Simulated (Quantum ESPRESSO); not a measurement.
# MgTe (P6_3mc) in Quantum ESPRESSO: convergence with wavefunction cutoff

Aim: find how far wavefunction cutoff must go before the results for MgTe settle, at PBEsol. This setting moves, with any that are tied to it; all else stays.

All numbers are computed with Quantum ESPRESSO 7.5; they aren't measurements. Logs are shortened: lines on timing, memory, paths and dates and some standing lists are left out, and cuts for length are marked.

**1. The structure**

Symmetry: P6_3mc, No. 186, hexagonal system. The conventional cell has a = 4.520 Å, b = 4.520 Å, c = 7.330 Å, α = 90.00°, β = 90.00°, γ = 120.00°. Around Te (site symmetry 3m) lie 4 Mg at 2.74 to 2.82 Å. Mg (site symmetry 3m) is surrounded by 4 Te at 2.74 to 2.82 Å.

**2. With wavefunction cutoff 36 Ry**

pw.in reads:

```
&CONTROL
  calculation = 'scf'
  prefix = 'pwscf'
  outdir = './tmp'
  pseudo_dir = './pseudo'
  tprnfor = .true.
  tstress = .true.
  disk_io = 'nowf'
/
&SYSTEM
  ibrav = 0
  nat = 4
  ntyp = 2
  ecutwfc = 36
  nbnd = 45
  occupations = 'smearing'
  smearing = 'fd'
  degauss = 0.00734986
/
&ELECTRONS
  conv_thr = 8d-10
  electron_maxstep = 120
  mixing_beta = 0.5
/
ATOMIC_SPECIES
Te   127.6000 Te.upf
Mg    24.3050 Mg.upf
CELL_PARAMETERS angstrom
   4.5200000000    0.0000000000    0.0000000000
  -2.2600000000    3.9144348251    0.0000000000
   0.0000000000    0.0000000000    7.3300000000
ATOMIC_POSITIONS crystal
Te     0.6666666667    0.3333333333    0.8850000000
Te     0.3333333333    0.6666666667    0.3850000000
Mg     0.6666666667    0.3333333333    0.5000000000
Mg     0.3333333333    0.6666666667    0.0000000000
K_POINTS automatic
5 5 3 0 0 0
```

Potentials or basis: PseudoDojo 0.4 SR PBEsol stringent.

Launch:

```sh
$ OMP_NUM_THREADS=1 pw.x -in pw.in > pw.out
```

It took 16 s on 1 thread of Arm Neoverse V2, shared host; peak memory 0.08 GiB.

Results:

```
Free energy            : -18254.1306 eV
Pressure               : -836.0 GPa
Largest force          : 0.232 eV/Å
Band gap on the k mesh : 2.28 eV, direct
```

**3. With wavefunction cutoff 45 Ry**

Edit pw.in of step 2 so:

```diff
@@ -13,3 +13,3 @@
   ntyp = 2
-  ecutwfc = 36
+  ecutwfc = 45
   nbnd = 45
```

Potentials or basis: PseudoDojo 0.4 SR PBEsol stringent.

Launch:

```sh
$ OMP_NUM_THREADS=1 pw.x -in pw.in > pw.out
```

Run time: 21 s. Hardware: 1 thread of Arm Neoverse V2, shared host; peak memory 0.09 GiB.

What came out:

```
Free energy            : -18422.7551 eV
Pressure               : -422.0 GPa
Largest force          : 0.170 eV/Å
Band gap on the k mesh : 2.48 eV, direct
```

**4. With wavefunction cutoff 54 Ry**

Edit pw.in of step 3 so:

```diff
@@ -13,3 +13,3 @@
   ntyp = 2
-  ecutwfc = 45
+  ecutwfc = 54
   nbnd = 45
```

Launch:

```sh
$ OMP_NUM_THREADS=1 pw.x -in pw.in > pw.out
```

Run time: 32 s. Hardware: 1 thread of Arm Neoverse V2, shared host; peak memory 0.12 GiB.

Results:

```yaml
Free_energy: -18487.8828 eV
Pressure: -184.6 GPa
Largest_force: 0.231 eV/Å
Band_gap_on_the_k_mesh: 2.48 eV, direct
```

**5. With wavefunction cutoff 63 Ry**

Edit pw.in of step 4 so:

```diff
@@ -13,3 +13,3 @@
   ntyp = 2
-  ecutwfc = 54
+  ecutwfc = 63
   nbnd = 45
```

Launch:

```sh
$ OMP_NUM_THREADS=1 pw.x -in pw.in > pw.out
```

It took 39 s on 1 thread of Arm Neoverse V2, shared host; peak memory 0.14 GiB.

What came out:

```yaml
Free_energy: -18510.5125 eV
Pressure: -67.9 GPa
Largest_force: 0.220 eV/Å
Band_gap_on_the_k_mesh: 2.44 eV, direct
```

**6. With wavefunction cutoff 72 Ry**

Edit pw.in of step 5 so:

```diff
@@ -13,3 +13,3 @@
   ntyp = 2
-  ecutwfc = 63
+  ecutwfc = 72
   nbnd = 45
```

Potentials or basis: PseudoDojo 0.4 SR PBEsol stringent.

Launch:

```sh
$ OMP_NUM_THREADS=1 pw.x -in pw.in > pw.out
```

Run time: 46 s. Hardware: 1 thread of Arm Neoverse V2, shared host; peak memory 0.17 GiB.

It converged, with:

```yaml
Free_energy: -18517.3089 eV
Pressure: -19.9 GPa
Largest_force: 0.223 eV/Å
Band_gap_on_the_k_mesh: 2.43 eV, direct
```

**7. With wavefunction cutoff 81 Ry**

Edit pw.in of step 6 so:

```diff
@@ -13,3 +13,3 @@
   ntyp = 2
-  ecutwfc = 72
+  ecutwfc = 81
   nbnd = 45
```

Launch:

```sh
$ OMP_NUM_THREADS=1 pw.x -in pw.in > pw.out
```

It took 56 s on 1 thread of Arm Neoverse V2, shared host; peak memory 0.19 GiB.

The run converged. Its results:

```
Free energy            : -18518.9844 eV
Pressure               : -3.9 GPa
Largest force          : 0.225 eV/Å
Band gap on the k mesh : 2.43 eV, direct
```

**8. With wavefunction cutoff 90 Ry**

Edit pw.in of step 7 so:

```diff
@@ -13,3 +13,3 @@
   ntyp = 2
-  ecutwfc = 81
+  ecutwfc = 90
   nbnd = 45
```

Launch:

```sh
$ OMP_NUM_THREADS=1 pw.x -in pw.in > pw.out
```

It took 84 s on 1 thread of Arm Neoverse V2, shared host; peak memory 0.23 GiB.

It converged, with:

- Free energy: -18519.3087 eV
- Pressure: 0.4 GPa
- Largest force: 0.224 eV/Å
- Band gap on the k mesh: 2.43 eV, direct

**9. With wavefunction cutoff 108 Ry**

Edit pw.in of step 8 so:

```diff
@@ -13,3 +13,3 @@
   ntyp = 2
-  ecutwfc = 90
+  ecutwfc = 108
   nbnd = 45
```

Potentials or basis: PseudoDojo 0.4 SR PBEsol stringent.

Launch:

```sh
$ OMP_NUM_THREADS=1 pw.x -in pw.in > pw.out
```

It took 88 s on 1 thread of Arm Neoverse V2, shared host; peak memory 0.29 GiB.

Results (log left out):

| Property | Result |
| --- | --- |
| Free energy | -18519.3513 eV |
| Pressure | 1.3 GPa |
| Largest force | 0.224 eV/Å |
| Band gap on the k mesh | 2.43 eV, direct |

**10. With wavefunction cutoff 135 Ry**

Edit pw.in of step 9 so:

```diff
@@ -13,3 +13,3 @@
   ntyp = 2
-  ecutwfc = 108
+  ecutwfc = 135
   nbnd = 45
```

Potentials or basis: PseudoDojo 0.4 SR PBEsol stringent.

Launch:

```sh
$ OMP_NUM_THREADS=1 pw.x -in pw.in > pw.out
```

pw.out:

```text
This program is part of the open-source Quantum ESPRESSO suite
     for quantum simulation of materials; please cite
[... 9 lines left out ...]
     --------------------
     sticks:   dense  smooth     PW     G-vecs:    dense   smooth      PW
     Sum        2713    2713    745               185443   185443   26093

     Using Slab Decomposition

     bravais-lattice index     =            0
     lattice parameter (alat)  =       8.5416  a.u.
     unit-cell volume          =     875.2015 (a.u.)^3
     number of atoms/cell      =            4
     number of atomic types    =            2
     number of electrons       =        68.00
     number of Kohn-Sham states=           45
     kinetic-energy cutoff     =     135.0000  Ry
     charge density cutoff     =     540.0000  Ry
     scf convergence threshold =      8.0E-10
     mixing beta               =       0.5000
     number of iterations used =            8  plain     mixing
     Exchange-correlation= PBESOL
                           (   1   4  10   8   0   0   0)

     celldm(1)=   8.541562  celldm(2)=   0.000000  celldm(3)=   0.000000
     celldm(4)=   0.000000  celldm(5)=   0.000000  celldm(6)=   0.000000

     crystal axes: (cart. coord. in units of alat)
               a(1) = (   1.000000   0.000000   0.000000 )
               a(2) = (  -0.500000   0.866025   0.000000 )
               a(3) = (   0.000000   0.000000   1.621681 )

     reciprocal axes: (cart. coord. in units 2 pi/alat)
               b(1) = (  1.000000  0.577350 -0.000000 )
               b(2) = (  0.000000  1.154701  0.000000 )
               b(3) = (  0.000000 -0.000000  0.616644 )

     PseudoPot. # 1 for Te read from file:
     Te.upf
     Pseudo is Norm-conserving + core correction, Zval = 24.0
     Generated using ONCVPSP code by D. R. Hamann
     Using radial grid of 1294 points,  6 beta functions with:
                l(1) =   0
                l(2) =   0
                l(3) =   1
                l(4) =   1
                l(5) =   2
                l(6) =   2

     PseudoPot. # 2 for Mg read from file:
     Mg.upf
     Pseudo is Norm-conserving, Zval = 10.0
     Generated using ONCVPSP code by D. R. Hamann
     Using radial grid of 1510 points,  4 beta functions with:
                l(1) =   0
                l(2) =   0
                l(3) =   1
                l(4) =   1

     atomic species   valence    mass     pseudopotential
     Te               24.00   127.60000     Te( 1.00)
     Mg               10.00    24.30500     Mg( 1.00)

     12 Sym. Ops. (no inversion) found ( 6 have fractional translation)

   Cartesian axes

     site n.     atom                  positions (alat units)
         1        Te     tau(   1) = (   0.5000000   0.2886751   1.4351881  )
         2        Te     tau(   2) = (  -0.0000000   0.5773503   0.6243473  )
         3        Mg     tau(   3) = (   0.5000000   0.2886751   0.8108407  )
         4        Mg     tau(   4) = (  -0.0000000   0.5773503   0.0000000  )

     number of k points=    10  Fermi-Dirac smearing, width (Ry)=  0.0073
                       cart. coord. in units 2pi/alat
        k(    1) = (   0.0000000   0.0000000   0.0000000), wk =   0.0266667
        k(    2) = (   0.0000000   0.0000000   0.2055480), wk =   0.0533333
        k(    3) = (   0.0000000   0.2309401   0.0000000), wk =   0.1600000
        k(    4) = (   0.0000000   0.2309401   0.2055480), wk =   0.3200000
        k(    5) = (   0.0000000   0.4618802   0.0000000), wk =   0.1600000
        k(    6) = (   0.0000000   0.4618802   0.2055480), wk =   0.3200000
        k(    7) = (   0.2000000   0.3464102   0.0000000), wk =   0.1600000
        k(    8) = (   0.2000000   0.3464102   0.2055480), wk =   0.3200000
        k(    9) = (   0.2000000   0.5773503   0.0000000), wk =   0.1600000
        k(   10) = (   0.2000000   0.5773503   0.2055480), wk =   0.3200000

     Dense  grid:   185443 G-vectors     FFT dimensions: (  64,  64, 108)

     Initial potential from superposition of free atoms

     starting charge      67.9980, renormalised to      68.0000
     Starting wfcs are   36 randomized atomic wfcs +    9 random wfcs

     Self-consistent Calculation

     iteration #  1     ecut=   135.00 Ry     beta= 0.50
     Davidson diagonalization with overlap
     ethr =  1.00E-02,  avg # of iterations =  6.0

     Threshold (ethr) on eigenvalues was too large:
     Diagonalizing with lowered threshold

     Davidson diagonalization with overlap
     ethr =  1.38E-04,  avg # of iterations =  3.0

     total energy              =   -1361.13603393 Ry
     estimated scf accuracy    <       0.09265393 Ry

     iteration #  2     ecut=   135.00 Ry     beta= 0.50
     Davidson diagonalization with overlap
     ethr =  1.36E-04,  avg # of iterations =  2.0

     total energy              =   -1361.14696361 Ry
     estimated scf accuracy    <       0.00763161 Ry

     iteration #  3     ecut=   135.00 Ry     beta= 0.50
     Davidson diagonalization with overlap
     ethr =  1.12E-05,  avg # of iterations =  3.4

     total energy              =   -1361.14736995 Ry
     estimated scf accuracy    <       0.00114193 Ry
[... 26 lines left out ...]
     total energy              =   -1361.14742284 Ry
     estimated scf accuracy    <          2.7E-09 Ry

     iteration #  8     ecut=   135.00 Ry     beta= 0.50
     Davidson diagonalization with overlap
     ethr =  3.95E-12,  avg # of iterations =  2.0

     total energy              =   -1361.14742284 Ry
     estimated scf accuracy    <          1.8E-09 Ry

     iteration #  9     ecut=   135.00 Ry     beta= 0.50
     Davidson diagonalization with overlap
     ethr =  2.69E-12,  avg # of iterations =  2.0

     End of self-consistent calculation

          k = 0.0000 0.0000 0.0000 ( 23187 PWs)   bands (ev):

  -152.1898-152.1898-102.2864-102.2864-102.2864-102.2864-102.2833-102.2833
   -69.3548 -69.3548 -36.3172 -36.3170 -36.3106 -36.3106 -36.3106 -36.3106
   -29.6870 -29.6870 -29.6870 -29.6870 -29.6813 -29.6810 -29.6746 -29.6746
   -29.6741 -29.6741  -5.0003  -4.3443   2.0581   4.8432   4.8432   5.3487
     5.3487   5.4994   7.9263   8.3366  10.6693  10.6693  11.0930  11.6509
    11.6509  12.7052  12.7052  13.4813  13.6599

          k = 0.0000 0.0000 0.2055 ( 23211 PWs)   bands (ev):

  -152.1898-152.1898-102.2864-102.2864-102.2864-102.2864-102.2833-102.2833
   -69.3548 -69.3548 -36.3172 -36.3171 -36.3106 -36.3106 -36.3106 -36.3106
   -29.6870 -29.6870 -29.6870 -29.6870 -29.6812 -29.6811 -29.6745 -29.6745
   -29.6742 -29.6742  -4.8572  -4.5325   2.6814   4.2150   4.9596   4.9596
     5.2115   5.2115   8.6162   8.8693  10.7397  10.7397  10.8775  11.1957
    11.1957  12.3639  13.5723  13.5724  13.8061
[... 57 lines left out ...]
  -152.1898-152.1898-102.2864-102.2864-102.2864-102.2864-102.2833-102.2833
   -69.3548 -69.3548 -36.3171 -36.3171 -36.3107 -36.3107 -36.3106 -36.3106
   -29.6874 -29.6873 -29.6867 -29.6867 -29.6807 -29.6806 -29.6747 -29.6745
   -29.6743 -29.6739  -4.2839  -4.1365   2.3803   2.7327   3.2898   3.6712
     4.2065   4.2731   9.0705   9.8951  10.5864  11.2289  11.9475  12.2654
    12.6865  13.3759  13.5326  14.7389  14.8087

          k = 0.2000 0.5774 0.2055 ( 23179 PWs)   bands (ev):

  -152.1898-152.1898-102.2864-102.2864-102.2864-102.2864-102.2833-102.2833
   -69.3548 -69.3548 -36.3171 -36.3171 -36.3107 -36.3107 -36.3106 -36.3106
   -29.6874 -29.6873 -29.6867 -29.6867 -29.6807 -29.6807 -29.6745 -29.6744
   -29.6744 -29.6741  -4.2442  -4.1702   2.2051   2.3638   3.4147   3.8830
     4.3840   4.7558   9.0499   9.8037  10.1681  10.2494  11.1230  12.2939
    13.2661  13.5198  14.1879  14.4235  14.7812

     the Fermi energy is     6.7623 ev

!    total energy              =   -1361.14742284 Ry
     estimated scf accuracy    <          7.3E-11 Ry
     smearing contrib. (-TS)   =      -0.00000005 Ry
     internal energy E=F+TS    =   -1361.14742278 Ry

     The total energy is F=E-TS. E is the sum of the following terms:
     one-electron contribution =   -1140.51959899 Ry
     hartree contribution      =     534.58248365 Ry
     xc contribution           =    -177.74668442 Ry
     ewald contribution        =    -577.46362302 Ry

     convergence has been achieved in   9 iterations

     Forces acting on atoms (cartesian axes, Ry/au):

     atom    1 type  1   force =     0.00000000   -0.00000000   -0.00872667
     atom    2 type  1   force =    -0.00000000    0.00000000   -0.00872667
     atom    3 type  2   force =     0.00000000   -0.00000000    0.00872667
     atom    4 type  2   force =     0.00000000    0.00000000    0.00872667

     Total force =     0.017453     Total SCF correction =     0.000003

     Computing stress (Cartesian axis) and pressure

          total   stress  (Ry/bohr**3)                   (kbar)     P=       12.54
   0.00011746   0.00000000   0.00000000           17.28        0.00        0.00
   0.00000000   0.00011746   0.00000000            0.00       17.28        0.00
   0.00000000   0.00000000   0.00002079            0.00        0.00        3.06

=------------------------------------------------------------------------------=
   JOB DONE.
=------------------------------------------------------------------------------=
```

It took 1.9 min on 1 thread of Arm Neoverse V2, shared host; peak memory 0.4 GiB.

Results:

- Free energy: -18519.3541 eV
- Pressure: 1.3 GPa
- Largest force: 0.224 eV/Å
- Band gap on the k mesh: 2.43 eV, direct

**11. Summary**

| wavefunction cutoff | energy less the tightest run, at zero smearing (meV/atom) | pressure (GPa) | largest force (eV/Å) | gap on the mesh (eV) | SCF cycles | CPU time (s) | peak memory (GiB) |
| --- | --- | --- | --- | --- | --- | --- | --- |
| 36 Ry | 66305.87 | -836.01 | 0.232 | 2.276 | 8 | 16 | 0.08 |
| 45 Ry | 24149.75 | -422.01 | 0.170 | 2.484 | 8 | 21 | 0.09 |
| 54 Ry | 7867.84 | -184.58 | 0.231 | 2.481 | 9 | 32 | 0.12 |
| 63 Ry | 2210.41 | -67.94 | 0.220 | 2.444 | 8 | 39 | 0.14 |
| 72 Ry | 511.31 | -19.93 | 0.223 | 2.430 | 8 | 46 | 0.17 |
| 81 Ry | 92.43 | -3.91 | 0.225 | 2.427 | 8 | 56 | 0.19 |
| 90 Ry | 11.35 | 0.39 | 0.224 | 2.427 | 9 | 84 | 0.23 |
| 108 Ry | 0.72 | 1.25 | 0.224 | 2.427 | 9 | 88 | 0.29 |
| 135 Ry | 0.00 | 1.25 | 0.224 | 2.427 | 9 | 110 | 0.4 |

Against the tightest run, the energy stays within 1 meV/atom from 108 Ry on; the pressure stays within 0.1 GPa from 108 Ry on; the largest force stays within 0.005 eV/Å from 63 Ry on; the gap on the mesh stays within 0.01 eV from 72 Ry on. The tightest run that finished is the yardstick and may itself not be fully converged.

Caveats: spin-orbit coupling is left out, which moves the levels of the heavy elements.
